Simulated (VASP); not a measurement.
Runs of VASP 6.6.1 on YSb. The structure is cubic, space group Fm-3m (No. 225). Conventional cell: a = 6.190 Å, b = 6.190 Å, c = 6.190 Å, α = 90.00°, β = 90.00°, γ = 90.00°. Around Sb (site symmetry m-3m) lie 6 Y at 3.10 Å. Y (site symmetry m-3m) is surrounded by 6 Sb at 3.10 Å. 

```csv
task,level,cell,k mesh,cutoff (eV),grid for exact exchange (PRECFOCK),mesh quality,pressure (GPa)
band structure,MS2,as given,8 × 8 × 8,520,-,not flagged,-0.8
relaxation of cell and atoms,HSEsol,relaxed,4 × 4 × 4,600,Fast,coarse,0.0
band structure,TPSS,as given,8 × 8 × 8,520,-,not flagged,0.1
band structure,HSEsol,as given,4 × 4 × 4,520,Fast,coarse,(a)
band structure,revTPSS,as given,8 × 8 × 8,520,-,not flagged,-0.8
```

Alike in all rows: potentials or basis VASP PAW PBE potentials, release 64 (Sb, Y_sv); no spin polarisation; smearing fermi-dirac 0.05 eV.

Question: Fill in the values left out.

Answer: (a) -2.3.

Caveats: some runs use coarse meshes; the PAW data sets were made with another functional, which shifts forces and pressure a little.

Runs at the PBE level aren't shown here.

Cost: 5 timed runs behind this (inputs of 2 atoms) took 5 to 17 min of wall time each (median 7.4 min), on one MPI rank of AMD EPYC 9R45 (Zen 5) or Intel Xeon Platinum 8488C (Sapphire Rapids). Among them: TPSS band structure, 5 min; HSEsol band structure, 17 min. Each time covers all that its run computed. The hosts were shared, so the times are rough.
